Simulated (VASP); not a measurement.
Crystal: Cu3Pd.

```
Pd Cu
1.0
     3.69000    0.00000    0.00000
     0.00000    3.69000    0.00000
     0.00000    0.00000    3.69000
Pd Cu
1 3
Direct
  0.00000 0.00000 0.00000
  0.50000 0.50000 0.00000
  0.50000 0.00000 0.50000
  0.00000 0.50000 0.50000
```

```yaml
Program: VASP 6.6.1
Task: single point
Functional: PBE
Potentials_or_basis: VASP PAW PBE potentials, release 64 (Pd, Cu)
Cutoff: 520 eV
k_mesh: 7 × 7 × 7
Occupations: fermi-dirac, width 0.05 eV
Spin: no spin polarisation
```

On this cell: pressure 4.4 GPa; largest force zero by symmetry; band gap on the k mesh none (metal or under the smearing width).

The same run follows on a disturbed copy (atoms moved at random, drawn with an rms of 0.05 Å):

```
Pd Cu
1.0
     3.69000    0.00000    0.00000
     0.00000    3.69000    0.00000
     0.00000    0.00000    3.69000
Pd Cu
1 3
Direct
  0.99602 0.00805 0.00156
  0.50065 0.50391 0.00011
  0.48824 0.99685 0.49479
  0.99401 0.48020 0.49675
```

Task: What does the disturbed cell give?

Result: The energy (extrapolated to zero smearing) moves by +10.3 meV/atom; pressure 4.8 GPa; largest force 0.707 eV/Å; band gap on the k mesh none (metal or under the smearing width).

Forces on the atoms (eV/Å):
```
Pd  -0.060 -0.621 -0.233
Cu  -0.145  0.029 -0.085
Cu   0.200 -0.102  0.183
Cu   0.005  0.694  0.135
```

Stress tensor (GPa, compression positive):
```
 4.57 -0.14  0.08
-0.14  4.75  0.20
 0.08  0.20  5.08
```

Cost: of two timed runs behind this (PBE single point; inputs of 4 atoms), the shorter took 15 s of wall time and the longer 2 min, on one MPI rank of Intel Xeon 6975P-C (Granite Rapids). Launch command: `mpirun -np 1 vasp_std > vasp.out`. The hosts were shared with other jobs, which can slow a run.
